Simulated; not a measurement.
Crystal: GaAs.

```
As Ga
1.0
     3.99359    0.00000    0.00000
    -1.99680    3.45855    0.00000
     0.00000    0.00000    6.58611
As Ga
2 2
Cartesian
  1.9968 1.1529 5.7564
  0.0000 2.3057 2.4633
  1.9968 1.1529 3.2929
  0.0000 2.3057 6.5860
```

Measurements of this composition are mostly on another form, of space group No. 216.

- Program: an electronic-structure code
- Task: relaxation of cell and atoms
- Functional: RPBE
- Dispersion: D3(BJ)
- Potentials or basis: built-in PAW
- Cutoff: 420 eV (not typed: the program's choice for these potentials)
- k mesh: 8 × 8 × 4
- Occupations: fermi-dirac, width 0.05 eV
- Spin: no spin polarisation

At the start: volume 22.74 Å³/atom.

Q: How do energy, volume and symmetry change on relaxing?

A: It ends after 6 steps and the volume is 20.72 Å³/atom (-8.9 %); space group P6_3mc (No. 186, to 0.05 Å).

Step by step:
```tsv
step	energy change (eV)	largest force (eV/Å)	volume (Å³)
1	0.0000	0.0009	90.97
2	-0.1669	0.0026	84.14
3	-0.1719	0.0066	82.65
4	-0.1719	0.0409	82.87
5	-0.1720	0.0009	82.88
6	-0.1702	0.0009	82.88
```

Final structure:
```
As Ga
1.0
     3.87429    0.00000    0.00000
    -1.93715    3.35523    0.00000
     0.00000    0.00000    6.37567
As Ga
2 2
Direct
  0.66667 0.33333 0.87399
  0.33333 0.66667 0.37399
  0.66667 0.33333 0.50001
  0.33333 0.66667 0.00001
```

Caveat: the plane-wave basis is chosen anew once the cell has moved, so the energies of steps on either side of that aren't comparable; the PAW data sets come from PBE, with cores solved anew for the run's functional, which leaves a small shift of forces and pressure.

Timing: the RPBE+D3(BJ) cell relaxation behind this (4 atoms in its input) needed 84 s (wall time) on 2 threads of Intel Xeon at 2.5 GHz (Skylake/Cascade Lake), with a peak memory of 0.42 GiB. The command was `dft run input.yaml --threads 2 --pin off --max-ram 5632MiB --backend cpu --events-out ev --progress --plain --runs-dir out`. The host was shared, so the time is rough. The program was a development build.
